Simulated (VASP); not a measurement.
# CeH2 (Fm-3m) in VASP: further runs

One crystal, CeH2, is run at these levels: PBE; tasks: single point.

Everything below comes from runs of VASP 6.6.1. Logs are shortened: lines on timing, memory, paths and dates and some standing lists are left out, and cuts for length are marked.

**1. The structure**

It takes space group Fm-3m (No. 225, cubic). Conventional cell: a = 5.590 Å, b = 5.590 Å, c = 5.590 Å, α = 90.00°, β = 90.00°, γ = 90.00°. Ce (site symmetry m-3m) has 8 H at 2.42 Å as nearest neighbours. H (site symmetry -43m) is surrounded by 4 Ce at 2.42 Å.

**2. Single point, PBE, collinear spin, ferromagnetic start**

INCAR reads:

```
SYSTEM = CeH2
ADDGRID  = .FALSE.      
ALGO     = Normal         ! electronic algorithm
EDIFF    = 1E-6           ! SCF threshold, eV
ENCUT    = 450            ! plane-wave cutoff, eV
GGA      = PE             ! functional
ISIF     = 2              ! what is computed and relaxed
ISMEAR   = 0              ! smearing method
ISPIN    = 2              ! spin polarisation
LASPH    = .TRUE.         ! aspherical terms in the spheres
LCHARG   = .FALSE.        ! write CHGCAR
LMAXMIX  = 6              ! l up to which the mixer works
LORBIT   = 11             ! projections on sites
LREAL    = .FALSE.        ! projectors in reciprocal space
LWAVE    = .FALSE.        ! write WAVECAR
MAGMOM   = 1 0 0          ! initial moments
NBANDS   = 18             ! bands
NELM     = 100            ! most SCF steps
PREC     = Accurate       ! precision mode
SIGMA    = 0.01           ! smearing width, eV
```

KPOINTS reads:

```
k-points
0
G
  4 4 4
  0 0 0
```

POSCAR reads:

```
CeH2
1.0
    0.0000000000      2.7950000000      2.7950000000
    2.7950000000      0.0000000000      2.7950000000
    2.7950000000      2.7950000000      0.0000000000
Ce H
1 2
Direct
    0.0000000000      0.0000000000      0.0000000000
    0.7500000000      0.7500000000      0.7500000000
    0.2500000000      0.2500000000      0.2500000000
```

Potentials or basis: VASP PAW PBE potentials, release 64 (Ce, H).

Command:

```sh
> cat potpaw_PBE.64/Ce/POTCAR potpaw_PBE.64/H/POTCAR > POTCAR
> mpirun -np 1 vasp_std > vasp.out
```

OUTCAR:

```text
SYSTEM = CeH2
   EDIFF = 1E-6
   ENCUT = 450
   GGA = PE
   ISIF = 2
   ISMEAR = 0
   ISPIN = 2
   LASPH = .TRUE.
   LORBIT = 11
   LREAL = .FALSE.
   NELM = 100
   PREC = Accurate

 Found      8 irreducible k-points:

 Following reciprocal coordinates:
            Coordinates               Weight
  0.000000  0.000000  0.000000      1.000000
  0.250000  0.000000  0.000000      8.000000
  0.500000  0.000000  0.000000      4.000000
  0.250000  0.250000  0.000000      6.000000
  0.500000  0.250000  0.000000     24.000000
 -0.250000  0.250000  0.000000     12.000000
   k-points           NKPTS =      8   k-points in BZ     NKDIM =      8   number of bands    NBANDS=     18
   number of dos      NEDOS =    301   number of ions     NIONS =      3
   total plane-waves  NPLWV =  21952
   dimension x,y,z NGX =    28 NGY =   28 NGZ =   28
   dimension x,y,z NGXF=    56 NGYF=   56 NGZF=   56
   ions per type =               1   2
   NGX,Y,Z   is equivalent  to a cutoff of  11.78, 11.78, 11.78 a.u.
   NGXF,Y,Z  is equivalent  to a cutoff of  23.55, 23.55, 23.55 a.u.
 SYSTEM =  CeH2
   PREC   = accura    normal or accurate (medium, high low for compatibility)
   ISTART =      0    job   : 0-new  1-cont  2-samecut
   ICHARG =      2    charge: 1-file 2-atom 10-const
   ISPIN  =      2    spin polarized calculation?
   LNONCOLLINEAR =      F non collinear calculations
   LSORBIT =      F    spin-orbit coupling
   LASPH  =      T    aspherical Exc in radial PAW
   ENCUT  =  450.0 eV  33.07 Ry    5.75 a.u.   6.84  6.84  6.84*2*pi/ulx,y,z
   NELM   =    100;   NELMIN=  2; NELMDL= -5     # of ELM steps
   EDIFF  = 0.1E-05   stopping-criterion for ELM
[... 12 lines left out ...]
   EMIN   =  10.00;   EMAX   =-10.00  energy-range for DOS
   EFERMI =   0.00;   METHOD = LEGACY
   ISMEAR =     0;   SIGMA  =   0.01  broadening in eV -4-tet -1-fermi 0-gaus
   EFERMI_NEDOS =   21; number of points for ismear=-14 and -15
   IALGO  =     38    algorithm
   IMIX   =      4    mixing-type and parameters
     AMIX     =   0.40;   BMIX     =  1.00
     AMIX_MAG =   1.60;   BMIX_MAG =  1.00
  volume/ion in A,a.u.               =      14.56        98.23
  Fermi-wavevector in a.u.,A,eV,Ry     =   1.120450  2.117343 17.080856  1.255408
  Thomas-Fermi vector in A             =   2.257096
   LORBIT       =     11    0 simple, 1 ext, 2 COOP (PROOUT), +10 PAW based schemes
   GGA     = PE    functional components
   LHFCALC =     F    Hartree Fock is set to
   AEXX    =    0.0000 exact exchange contribution
   IVDW    =     0    specifies the selected vdW correction
   LEPSILON=     F    determine dielectric tensor
   LRPA    =     F    only Hartree local field effects (RPA)
 spin polarized calculation
 Gauss-broadening in eV      SIGMA  =   0.01
  energy-cutoff  :      450.00
  volume of cell :       43.67
 maximum number of plane-waves:       960
   NGX = 13   NGY = 13   NGZ = 13

 number of electron      14.0000000 magnetization       0.9682964

 Free energy of the ion-electron system (eV)
  ---------------------------------------------------
  ext. energy  EPLUGINS =         0.00000000
  ---------------------------------------------------
  free energy    TOTEN  =       -14.19006874 eV

  energy without entropy =      -14.18916086  energy(sigma->0) =      -14.18961480

 E-fermi :   5.3610     XC(G=0):  -9.7178

 val. band max:        5.3605779618   @ k =   0.5000   0.0000   0.0000
 cond. band min:       5.3784157109   @ k =   0.5000   0.2500   0.0000
 fundamental gap:      0.0178377491
 Fermi energy:         5.3610275527

 spin component 1

 k-point     1 :       0.0000    0.0000    0.0000
  band No.  band energies     occupation
      1     -29.5760      1.00000
      2     -11.9376      1.00000
      3     -11.9376      1.00000
      4     -11.9376      1.00000
      5      -1.1576      1.00000
      6       2.9011      1.00000
[... 10 lines left out ...]
     17       8.6643      0.00000
     18       8.6643      0.00000

 k-point     2 :       0.2500    0.0000    0.0000
  band No.  band energies     occupation
      1     -29.5337      1.00000
      2     -12.3808      1.00000
      3     -11.9880      1.00000
      4     -11.9880      1.00000
      5      -0.1560      1.00000
      6       2.0162      1.00000
[... 10 lines left out ...]
     17       8.6597      0.00000
     18       9.7951      0.00000

 k-point     3 :       0.5000    0.0000    0.0000
  band No.  band energies     occupation
      1     -29.4915      1.00000
      2     -12.7787      1.00000
      3     -12.0376      1.00000
      4     -12.0376      1.00000
      5       0.0929      1.00000
      6       2.6014      1.00000
[... 10 lines left out ...]
     17      10.0542      0.00000
     18      10.1407      0.00000

 k-point     4 :       0.2500    0.2500    0.0000
  band No.  band energies     occupation
      1     -29.5200      1.00000
      2     -12.3841      1.00000
      3     -12.0738      1.00000
      4     -12.0738      1.00000
      5       0.4146      1.00000
      6       1.4469      1.00000
[... 10 lines left out ...]
     17       9.3820      0.00000
     18      10.7652      0.00000

 k-point     5 :       0.5000    0.2500    0.0000
  band No.  band energies     occupation
      1     -29.4772      1.00000
      2     -12.6478      1.00000
      3     -12.2678      1.00000
      4     -12.1228      1.00000
      5       0.8729      1.00000
      6       1.8769      1.00000
[... 10 lines left out ...]
     17      10.1663      0.00000
     18      12.0225      0.00000

 k-point     6 :      -0.2500    0.2500    0.0000
  band No.  band energies     occupation
      1     -29.4908      1.00000
      2     -12.5475      1.00000
      3     -12.2921      1.00000
      4     -12.0383      1.00000
      5       0.9220      1.00000
      6       1.5543      1.00000
[... 10 lines left out ...]
     17      10.7173      0.00000
     18      12.0871      0.00000

 [... further k-points ...]

 spin component 2

 k-point     1 :       0.0000    0.0000    0.0000
  band No.  band energies     occupation
      1     -29.1647      1.00000
      2     -11.6009      1.00000
      3     -11.6009      1.00000
      4     -11.6009      1.00000
      5      -1.0487      1.00000
      6       2.9514      1.00000
[... 10 lines left out ...]
     17       8.9064      0.00000
     18       8.9064      0.00000

 k-point     2 :       0.2500    0.0000    0.0000
  band No.  band energies     occupation
      1     -29.1210      1.00000
      2     -12.0575      1.00000
      3     -11.6525      1.00000
      4     -11.6525      1.00000
      5      -0.0559      1.00000
      6       2.0694      1.00000
[... 10 lines left out ...]
     17       8.9116      0.00000
     18       9.9786      0.00000

 k-point     3 :       0.5000    0.0000    0.0000
  band No.  band energies     occupation
      1     -29.0774      1.00000
      2     -12.4659      1.00000
      3     -11.7032      1.00000
      4     -11.7032      1.00000
      5       0.1580      1.00000
      6       2.6769      1.00000
[... 10 lines left out ...]
     17      10.2879      0.00000
     18      10.4198      0.00000

 k-point     4 :       0.2500    0.2500    0.0000
  band No.  band energies     occupation
      1     -29.1068      1.00000
      2     -12.0623      1.00000
      3     -11.7401      1.00000
      4     -11.7401      1.00000
      5       0.5228      1.00000
      6       1.4942      1.00000
[... 10 lines left out ...]
     17       9.6355      0.00000
     18      10.9093      0.00000

 k-point     5 :       0.5000    0.2500    0.0000
  band No.  band energies     occupation
      1     -29.0626      1.00000
      2     -12.3323      1.00000
      3     -11.9405      1.00000
      4     -11.7902      1.00000
      5       0.9347      1.00000
      6       1.9509      1.00000
[... 10 lines left out ...]
     17      10.3979      0.00000
     18      12.2538      0.00000

 k-point     6 :      -0.2500    0.2500    0.0000
  band No.  band energies     occupation
      1     -29.0767      1.00000
      2     -12.2285      1.00000
      3     -11.9659      1.00000
      4     -11.7039      1.00000
      5       1.0067      1.00000
      6       1.6094      1.00000
[... 10 lines left out ...]
     17      10.9458      0.00000
     18      12.2708      0.00000

 [... further k-points ...]

------------------------ aborting loop because EDIFF is reached ----------------------------------------

  FORCE on cell =-STRESS in cart. coord.  units (eV):
  Direction    XX          YY          ZZ          XY          YZ          ZX
  --------------------------------------------------------------------------------------
  -------------------------------------------------------------------------------------
  Total       -1.1277518     -1.1277518     -1.1277518      0.0000000     -0.0000000     -0.0000000
  in kB      -41.3760154    -41.3760154    -41.3760154      0.0000000     -0.0000000     -0.0000000
  external PRESSURE =     -41.3760154 kB  Pullay stress =       0.0000000 kB

 VOLUME and BASIS-vectors are now :
 -----------------------------------------------------------------------------
  energy-cutoff  :      450.00
  volume of cell :       43.67
      direct lattice vectors                 reciprocal lattice vectors
     0.000000000  2.795000000  2.795000000    -0.178890877  0.178890877  0.178890877
     2.795000000  0.000000000  2.795000000     0.178890877 -0.178890877  0.178890877
     2.795000000  2.795000000  0.000000000     0.178890877  0.178890877 -0.178890877

 POSITION                                       TOTAL-FORCE (eV/Angst)
 -----------------------------------------------------------------------------------
      0.00000      0.00000      0.00000         0.000000      0.000000      0.000000
      4.19250      4.19250      4.19250         0.000000     -0.000000     -0.000000
      1.39750      1.39750      1.39750        -0.000000     -0.000000      0.000000
 -----------------------------------------------------------------------------------
    total drift:                               -0.000000     -0.000000      0.000000

  FREE ENERGIE OF THE ION-ELECTRON SYSTEM (eV)
  ---------------------------------------------------
  free  energy   TOTEN  =       -14.1900687416 eV

  energy  without entropy=      -14.1891608598  energy(sigma->0) =      -14.18961480

 total charge

# of ion       s       p       d       f       tot
--------------------------------------------------
    1        2.029   5.732   0.715   1.037   9.513
    2        0.540   0.005   0.000   0.000   0.544
    3        0.540   0.005   0.000   0.000   0.544
--------------------------------------------------
tot          3.108   5.742   0.715   1.037  10.602

 magnetization (x)

# of ion       s       p       d       f       tot
--------------------------------------------------
    1       -0.001  -0.001   0.037   0.811   0.846
    2       -0.005   0.001   0.000   0.000  -0.005
    3       -0.005   0.001   0.000   0.000  -0.005
--------------------------------------------------
tot         -0.011   0.000   0.037   0.811   0.837
```

Run time: 12 s. Hardware: 1 thread of Intel Xeon 6975P-C (Granite Rapids), shared host; peak memory 0.18 GiB.

The run converged, but some of its settings lie outside the range that counts as converged, so its numbers aren't taken as properties of the crystal.

What came out:

* Free energy: -14.1901 eV
* Pressure: -4.1 GPa
* Band gap on the k mesh: none (metal or under the smearing width)
* Net moment: 0.97 μB per cell
* Site moments: Ce +0.85; H -0.01 μB
* Valence electrons inside the program's atomic spheres: Ce 9.51; H 0.54

Caveat: the k mesh is coarse (spacing up to 0.49 Å⁻¹), so the values aren't converged; the magnetic or orbital state may not be the lowest; spin-orbit coupling is left out, which moves the levels of the heavy elements; without U or exact exchange the f levels are misplaced, which can close gaps and shift moments and volumes.

**3. Single point, PBE, collinear spin, ferromagnetic start**

Edit INCAR of step 2 so:

```diff
@@ -18,3 +18,3 @@
 NELM     = 100            ! most SCF steps
-PREC     = Accurate       ! precision mode
-SIGMA    = 0.01           ! smearing width, eV
+PREC     = Low            ! precision mode
+SIGMA    = 0.05           ! smearing width, eV
```

KPOINTS is that of step 2.

POSCAR is that of step 2.

Potentials or basis: VASP PAW PBE potentials, release 64 (Ce, H).

Command:

```sh
> cat potpaw_PBE.64/Ce/POTCAR potpaw_PBE.64/H/POTCAR > POTCAR
> mpirun -np 1 vasp_std > vasp.out
```

OUTCAR:

```text
SYSTEM = CeH2
   EDIFF = 1E-6
   ENCUT = 450
   GGA = PE
   ISIF = 2
   ISMEAR = 0
   ISPIN = 2
   LASPH = .TRUE.
   LORBIT = 11
   LREAL = .FALSE.
   NELM = 100
   PREC = Low

 Found      8 irreducible k-points:

 Following reciprocal coordinates:
            Coordinates               Weight
  0.000000  0.000000  0.000000      1.000000
[... 349 lines left out ...]
 VOLUME and BASIS-vectors are now :
 -----------------------------------------------------------------------------
  energy-cutoff  :      450.00
  volume of cell :       43.67
      direct lattice vectors                 reciprocal lattice vectors
     0.000000000  2.795000000  2.795000000    -0.178890877  0.178890877  0.178890877
     2.795000000  0.000000000  2.795000000     0.178890877 -0.178890877  0.178890877
     2.795000000  2.795000000  0.000000000     0.178890877  0.178890877 -0.178890877

 POSITION                                       TOTAL-FORCE (eV/Angst)
 -----------------------------------------------------------------------------------
      0.00000      0.00000      0.00000        -0.000000      0.000000     -0.000000
      4.19250      4.19250      4.19250        -0.000000     -0.000000     -0.000000
      1.39750      1.39750      1.39750         0.000000      0.000000      0.000000
 -----------------------------------------------------------------------------------
    total drift:                               -0.000000      0.000000      0.000000

  FREE ENERGIE OF THE ION-ELECTRON SYSTEM (eV)
  ---------------------------------------------------
  free  energy   TOTEN  =       -14.2022051030 eV

  energy  without entropy=      -14.1818420302  energy(sigma->0) =      -14.19202357

 total charge

# of ion       s       p       d       f       tot
--------------------------------------------------
    1        2.029   5.731   0.716   1.038   9.515
    2        0.540   0.005   0.000   0.000   0.545
    3        0.540   0.005   0.000   0.000   0.545
--------------------------------------------------
tot          3.109   5.741   0.716   1.038  10.604

 magnetization (x)

# of ion       s       p       d       f       tot
--------------------------------------------------
    1       -0.001  -0.001   0.037   0.816   0.850
    2       -0.005   0.001   0.000   0.000  -0.005
    3       -0.005   0.001   0.000   0.000  -0.005
--------------------------------------------------
tot         -0.011  -0.000   0.037   0.816   0.841
```

OSZICAR:

```text
N       E                     dE             d eps       ncg     rms          rms(c)
DAV:   1     0.976775119720E+02    0.97678E+02   -0.48496E+03   592   0.735E+02
DAV:   2    -0.436887163831E+01   -0.10205E+03   -0.84270E+02   686   0.143E+02
DAV:   3    -0.147956417444E+02   -0.10427E+02   -0.10050E+02   642   0.632E+01
DAV:   4    -0.150987986732E+02   -0.30316E+00   -0.29950E+00   868   0.864E+00
DAV:   5    -0.151149232275E+02   -0.16125E-01   -0.16089E-01   832   0.149E+00    0.896E+00
DAV:   6    -0.154345226635E+02   -0.31960E+00   -0.14646E+01   668   0.151E+01    0.141E+01
DAV:   7    -0.142735932528E+02    0.11609E+01   -0.24412E+00   616   0.118E+01    0.376E+00
DAV:   8    -0.142181049283E+02    0.55488E-01   -0.16129E-01   706   0.222E+00    0.187E+00
DAV:   9    -0.142059383867E+02    0.12167E-01   -0.61904E-02   792   0.126E+00    0.964E-01
DAV:  10    -0.142020211530E+02    0.39172E-02   -0.89595E-03   856   0.590E-01    0.380E-01
DAV:  11    -0.142024418394E+02   -0.42069E-03   -0.22127E-03   702   0.365E-01    0.154E-01
DAV:  12    -0.142022314505E+02    0.21039E-03   -0.38560E-04   920   0.123E-01    0.105E-01
DAV:  13    -0.142022027765E+02    0.28674E-04   -0.10999E-04   694   0.876E-02    0.279E-02
DAV:  14    -0.142022045843E+02   -0.18078E-05   -0.95738E-06   758   0.198E-02    0.119E-02
DAV:  15    -0.142022051030E+02   -0.51872E-06   -0.69952E-07   386   0.741E-03
   1 F= -.14202205E+02 E0= -.14192024E+02  d E =-.203631E-01  mag=     0.9685
```

stdout:

```text
POSCAR found type information on POSCAR CeH
 POSCAR found :  2 types and       3 ions
 scaLAPACK will be used
 LDA part: xc-table for (Slater+PW92), standard interpolation
 POSCAR, INCAR and KPOINTS ok, starting setup
 FFT: planning ... GRIDC
 FFT: planning ... GRID_SOFT
 FFT: planning ... GRID
 WAVECAR not read
 entering main loop
```

Run time: 7.1 s. Hardware: 1 thread of Intel Xeon 6975P-C (Granite Rapids), shared host; peak memory 0.12 GiB.

These settings aren't checked as converged: the numbers below hold their error.

What came out:

```yaml
Free_energy: -14.2022 eV
Pressure: -4.1 GPa
Band_gap_on_the_k_mesh: none (metal or under the smearing width)
Net_moment: 0.97 μB per cell
Site_moments: Ce +0.85; H -0.01 μB
Valence_electrons_inside_the_program's_atomic_spheres: Ce 9.52; H 0.55
```

Caveat: the k mesh is coarse (spacing up to 0.49 Å⁻¹), so the values aren't converged; the magnetic or orbital state may not be the lowest; spin-orbit coupling is left out, which moves the levels of the heavy elements; without U or exact exchange the f levels are misplaced, which can close gaps and shift moments and volumes.

**4. Single point, PBE, collinear spin, ferromagnetic start**

Edit INCAR of step 3 so:

```diff
@@ -18,3 +18,3 @@
 NELM     = 100            ! most SCF steps
-PREC     = Low            ! precision mode
+PREC     = Normal         ! precision mode
 SIGMA    = 0.05           ! smearing width, eV
```

KPOINTS is that of step 3.

POSCAR is that of step 3.

Command:

```sh
> cat potpaw_PBE.64/Ce/POTCAR potpaw_PBE.64/H/POTCAR > POTCAR
> mpirun -np 1 vasp_std > vasp.out
```

Run time: 7.7 s. Hardware: 1 thread of Intel Xeon 6975P-C (Granite Rapids), shared host; peak memory 0.15 GiB.

The run converged, but some of its settings lie outside the range that counts as converged, so its numbers aren't taken as properties of the crystal.

What came out:

```
Free energy                                           : -14.2021 eV
Pressure                                              : -4.1 GPa
Band gap on the k mesh                                : none (metal or under the smearing width)
Net moment                                            : 0.97 μB per cell
Site moments                                          : Ce +0.85; H -0.01 μB
Valence electrons inside the program's atomic spheres : Ce 9.52; H 0.55
```

Caveat: the k mesh is coarse (spacing up to 0.49 Å⁻¹), so the values aren't converged; the magnetic or orbital state may not be the lowest; spin-orbit coupling is left out, which moves the levels of the heavy elements; without U or exact exchange the f levels are misplaced, which can close gaps and shift moments and volumes.

**5. For comparison**

An earlier run on the cell as given: functional PBE; potentials or basis VASP PAW PBE potentials, release 64 (Ce, H); cutoff 520 eV; k mesh 8 × 8 × 8; occupations fermi-dirac, width 0.05 eV; collinear spin, ferromagnetic start; starting moments [1.0, 0.0, 0.0] μB.

- Pressure: -3.6 GPa
- Band gap on the k mesh: none (metal or under the smearing width)
- Net moment: 0.97 μB per cell
- Site moments: Ce +0.85; H -0.01 μB
- Valence electrons inside the program's atomic spheres: Ce 9.53; H 0.54
